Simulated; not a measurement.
The system is In.

```
In
1.0
    -1.62547    1.62547    2.47370
     1.62547   -1.62547    2.47370
     1.62547    1.62547   -2.47370
In
1
Direct
  0.00000 0.00000 0.00000
```

Base run:

```yaml
Program: an electronic-structure code
Functional: r2SCAN
Potentials_or_basis: all-electron LAPW, scalar-relativistic
Cutoff: 179 eV (chosen from the basis error)
Basis_error_allowed: 0.001 eV/atom
k_mesh: 11 × 11 × 11
Occupations: fermi-dirac, width 0.05 eV
Spin: no spin polarisation
```

Its results: pressure 0.2 GPa.

Problem. The run is repeated on the same cell with these changes: functional from r2SCAN to LDA. What comes out?

Solution. Pressure -2.5 GPa.

Time and hardware: of two timed runs behind this, the shorter took 6.9 s of wall time and the longer 7 s, on one thread of Intel Xeon 6975P-C (Granite Rapids) or Intel Xeon Platinum 8488C (Sapphire Rapids). Shared hosts; development build.
